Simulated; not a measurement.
Starting structure, clean slab, lower half held (TaAs, I4_1md (No. 109), (0 0 1) face):

```yaml
crystal:
  lattice:
    - [3.42870, 0.00000, 0.00000]
    - [0.00000, 3.42870, 0.00000]
    - [0.00000, 0.00000, 26.63613]
  atoms:
    - { symbol: Ta, position: [0.50000, 0.50000, 0.31912] }
    - { symbol: As, position: [0.00000, 0.00000, 0.35476] }
    - { symbol: Ta, position: [0.00000, 0.50000, 0.42782] }
    - { symbol: As, position: [0.50000, 0.00000, 0.46347] }
    - { symbol: Ta, position: [0.00000, 0.00000, 0.53653] }
    - { symbol: As, position: [0.50000, 0.50000, 0.57218] }
    - { symbol: Ta, position: [0.50000, 0.00000, 0.64524] }
    - { symbol: As, position: [0.00000, 0.50000, 0.68088] }
```

All numbers below come from an electronic-structure code, DFT PBEsol, scalar-relativistic, plane waves, PAW. Plane waves to 420 eV, a k mesh through Γ of 8×8×1 on the computed 8-atom cell and Gaussian smearing (0.10 eV); no spin polarisation. The cell repeats along c with a dipole correction in the vacuum.

Atoms 1, 2, 3, 4 (counted from 1) are held. The cell is fixed. Force threshold 0.03 eV/Å.

Q: Where does it end?

A: The energy falls by 0.017 eV in 4 steps, to:

```
CELL_PARAMETERS angstrom
3.42870 0.00000 0.00000
0.00000 3.42870 0.00000
0.00000 0.00000 26.63613
ATOMIC_POSITIONS crystal
Ta 0.50000 0.50000 0.31912
As 0.00000 0.00000 0.35476
Ta 0.00000 0.50000 0.42782
As 0.50000 0.00000 0.46347
Ta 0.00000 0.00000 0.53612
As 0.50000 0.50000 0.57281
Ta 0.50000 0.00000 0.64592
As 0.00000 0.50000 0.68407
```

Spin–orbit coupling is left out, which can shift energies with elements as heavy as these.

Cost: 1 run of about 5.5 core-minutes, on Intel Xeon Processor @ 2.50GHz (Skylake/Cascade Lake) (shared hosts).